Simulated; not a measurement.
Crystal: LiH.

```
Li H
1.0
     0.00000    2.03675    2.03675
     2.03675    0.00000    2.03675
     2.03675    2.03675    0.00000
Li H
1 1
Cartesian
  0.0000 0.0000 0.0000
  2.0368 2.0368 2.0368
```

Base run:

* Program: an electronic-structure code
* Functional: PBE
* Potentials or basis: all-electron LAPW, scalar-relativistic
* Cutoff: 176 eV
* Density cutoff: 703 eV
* Basis error allowed: 0.001 eV/atom
* k mesh: 11 × 11 × 11
* Occupations: fermi-dirac, width 0.05 eV
* Spin: no spin polarisation

Its results: band gap on the k mesh 3.20 eV, direct; pressure -1.7 GPa.

**Question.** After a change of settings the same cell gave: band gap on the k mesh 3.85 eV, direct; pressure -1.7 GPa. Which change was it?
A. functional from PBE to LDA
B. functional from PBE to PBEsol
C. functional from PBE to r2SCAN
D. potentials or basis from all-electron LAPW, scalar-relativistic to all-electron PAW datasets made for the crystal; k mesh from 11 × 11 × 11 to 8 × 8 × 8

**Answer.** C.

r2SCAN gives the wider gap, since meta-GGAs in the generalised Kohn-Sham scheme recover part of the derivative discontinuity.

Caveats: an odd mesh through Γ misses points on the zone boundary, where band edges often lie (some runs); the mesh misses the band edges, which the band path finds closer together (some runs).

Not every run made on this cell is shown here.

Wall times with 2 atoms in the input: PBE single point (2 runs), 0.72 to 1.6 s each; LDA band structure, 2.5 s; PBEsol band structure, 2.6 s; r2SCAN band structure, 3.4 s. They ran on one thread of AMD EPYC 9R45 (Zen 5) or Arm Neoverse V1. This isn't a like-for-like benchmark. The hosts were shared with other jobs. The program was a development build.
